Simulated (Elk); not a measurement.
NbB2: equation of state with PBEsol

Crystal: NbB2.

```xyz
3
Lattice="3.0860 0.0000 0.0000 -1.5430 2.6726 0.0000 0.0000 0.0000 3.3060" Properties=species:S:1:pos:R:3 pbc="T T T"
Nb    0.0000    0.0000    0.0000
B     1.5430    0.8909    1.6530
B     0.0000    1.7817    1.6530
```

```
Program             : Elk 11.2.3 (patched build)
Task                : equation of state
Functional          : PBEsol
Potentials or basis : APW+lo converged
rgkmax              : 10
k mesh              : 10 × 10 × 8
Occupations         : fermi-dirac, width 0.05 eV
Spin                : no spin polarisation
```

- Equilibrium volume: 9.10 Å³/atom
- Bulk modulus at fixed shape and positions: 302 GPa
- Pressure derivative of the bulk modulus: 4.0

Energy against volume, from the lowest point:
| volume (Å³/atom) | energy (meV/atom) |
| --- | --- |
| 8.543 | 35.98 |
| 8.725 | 15.83 |
| 8.907 | 4.10 |
| 9.089 | 0.00 |
| 9.271 | 2.81 |
| 9.452 | 11.86 |
| 9.634 | 26.58 |

All runs of the series together: 4 min on 8 threads of AMD EPYC 9R45 96-Core Processor (Zen 5), with other jobs on the host.

Caveat: the cell was scaled at fixed shape and fractional positions, which overstates the stiffness of a crystal with free parameters, most of all of layers and chains.
